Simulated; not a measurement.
RbCl (from a published structure), relaxed with r2SCAN, was run under altered settings. All numbers are computed, without spin polarisation but where a row says otherwise.

```
CELL_PARAMETERS angstrom
3.93246 0.00000 0.00000
0.00000 3.93246 0.00000
0.00000 0.00000 3.93246
ATOMIC_POSITIONS crystal
Rb 0.00000 0.00000 0.00000
Cl 0.50000 0.50000 0.50000
```

The base run's other keys:
```yaml
kpoints:
  mp_grid: { grid: [4, 4, 4] }
hamiltonian:
  xc: hse06
scf:
  occupations: { method: fixed }
  n_extra_bands: 4
```

It takes 10 iterations with 1213 plane waves at 420 eV and 10 k points, and leaves a mean stress of +0.56 GPa. The gap over this mesh is 6.323 eV. It ran on 4 threads of Arm Neoverse V1 (shared host).

Outcomes, with energy and stress as changes against the base:
```
                                 setting    outcome  ΔF (meV/atom)  Δ mean stress (GPa)  gap on the mesh (eV)  iterations  wall time
PBE hybrid, exx coeff 1.5, omega 0.1 1/Å    refused              –                    –                     –           –     0.02 s
   PBE hybrid, exx coeff 0.1, unscreened  converged              –                 +0.2                 5.801           8      6.1 s
  PBE hybrid, exx coeff 0.35, unscreened  converged              –                 -0.3                 7.893          12      6.8 s
PBE hybrid, exx coeff 0.1, omega 0.3 1/Å  converged              –                 +0.3                 5.417           8      6.4 s
              scf.occupations: cold 0.05  converged            0.0                  0.0                 6.323          10      6.9 s
               scf.occupations: cold 0.2  converged            0.0                  0.0                 6.323          10      6.5 s
```
A dash marks a value that wasn't obtained or can't be compared. Stress is positive in compression. The base took 6.8 s.

- PBE hybrid, exx coeff 1.5, omega 0.1 1/Å. The program doesn't start. Error: invalid value for `hamiltonian.xc.exx.coeff`: must be finite and in (0, 1]; got 1.5
- PBE hybrid, exx coeff 0.1, unscreened. That is 10 % exact exchange, at all ranges, against HSE06's 25 % screened at 0.208 1/Å. The mean stress moves by +0.2 GPa and the gap on the mesh by -0.522 eV (to 5.801). Totals of different functionals aren't comparable.
- PBE hybrid, exx coeff 0.35, unscreened. That is 35 % exact exchange, at all ranges, against HSE06's 25 % screened at 0.208 1/Å. The mean stress moves by -0.3 GPa and the gap on the mesh by +1.570 eV (to 7.893). Totals of different functionals aren't comparable.
- PBE hybrid, exx coeff 0.1, omega 0.3 1/Å. That is 10 % exact exchange, screened with ω = 0.3 1/Å, against HSE06's 25 % screened at 0.208 1/Å. The mean stress moves by +0.3 GPa and the gap on the mesh by -0.907 eV (to 5.417). Totals of different functionals aren't comparable.

Within 1 meV an atom, 0.1 GPa and 0.005 eV of the base stay: scf.occupations: cold 0.05; scf.occupations: cold 0.2.

The stress of a hybrid is loosely converged in these runs.

The meshes of the hybrids are coarse, so their gaps aren't converged to the digits shown.
